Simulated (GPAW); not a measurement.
## La3AlN in GPAW: convergence with density grid spacing (A)

Input of the first run (density grid spacing (A) 0.24); the others differ in this setting and in those tied to it:

File run.py:

```python
from ase.dft.bandgap import bandgap
from ase.io import read, write
from ase.units import GPa
from gpaw import GPAW, PW

atoms = read('POSCAR')

calc = GPAW(mode=PW(800),
            h=0.24,
            xc='LDA',
            kpts={'size': (4, 4, 4), 'gamma': True},
            occupations={'name': 'fermi-dirac', 'width': 0.05},
            nbands=47,
            convergence={'density': 1e-05, 'energy': 1e-05},
            maxiter=100,
            txt='gpaw.txt')
atoms.calc = calc
energy = atoms.get_potential_energy()
forces = atoms.get_forces()
stress = atoms.get_stress()
calc.write('gs.gpw')
write('result.traj', atoms)
print(f'Energy: {energy:.6f} eV')
print('Forces (eV/A):')
print(forces.round(4))
print('Stress (GPa):', (stress / GPa).round(3))
print('Fermi level:', round(calc.get_fermi_level(), 4), 'eV')
print(f'Gap: {bandgap(calc)[0]:.4f} eV, direct: {bandgap(calc, direct=True)[0]:.4f} eV')
```

The input POSCAR:

```
La3AlN
1.0
    5.0975180767      0.0000000000      0.0000000000
    0.0000000000      5.0975180767      0.0000000000
    0.0000000000      0.0000000000      5.0975180767
La Al N
3 1 1
Direct
    0.5000000000      0.0000000000      0.5000000000
    0.0000000000      0.5000000000      0.5000000000
    0.5000000000      0.5000000000      0.0000000000
    0.0000000000      0.0000000000      0.0000000000
    0.5000000000      0.5000000000      0.5000000000
```

Potentials or basis: the program's PAW data sets (release 1.2.1) made for this functional, pw.

Run with:

```sh
$ OMP_NUM_THREADS=1 python run.py
```

The cell comes from a database or a generator and needn't be the stable form of this composition.

Hardware: 1 thread of Intel(R) Xeon(R) Platinum 8488C (Sapphire Rapids), on a shared host.

Question: The values tried are 0.24, 0.2, 0.17, 0.15, 0.13, 0.11, 0.09, loosest first. From which on does the pressure stay within 0.1 GPa of the tightest run that finished?

Answer: From 0.2 on.

| density grid spacing (A) | energy less the tightest run, at zero smearing (meV/atom) | pressure (GPa) | SCF cycles | CPU time (s) | peak memory (GiB) |
| --- | --- | --- | --- | --- | --- |
| 0.24 | 1.77 | -4.59 | 15 | 44 | 0.29 |
| 0.2 | 1.01 | -4.48 | 14 | 52 | 0.29 |
| 0.17 | -0.39 | -4.41 | 15 | 50 | 0.3 |
| 0.15 | 0.00 | -4.41 | 14 | 65 | 0.33 |
| 0.13 | 0.00 | -4.41 | 15 | 73 | 0.38 |
| 0.11 | 0.00 | -4.41 | 15 | 97 | 0.53 |
| 0.09 | 0.00 | -4.41 | 15 | 170 | 0.79 |

Against the tightest run, the energy stays within 1 meV/atom from 0.17 on. The tightest run that finished is the yardstick and may itself not be fully converged.

Caveat, for the tightest run too: one-centre terms of the f shell are cut off. Spin-orbit coupling is left out, which matters for the levels of La.
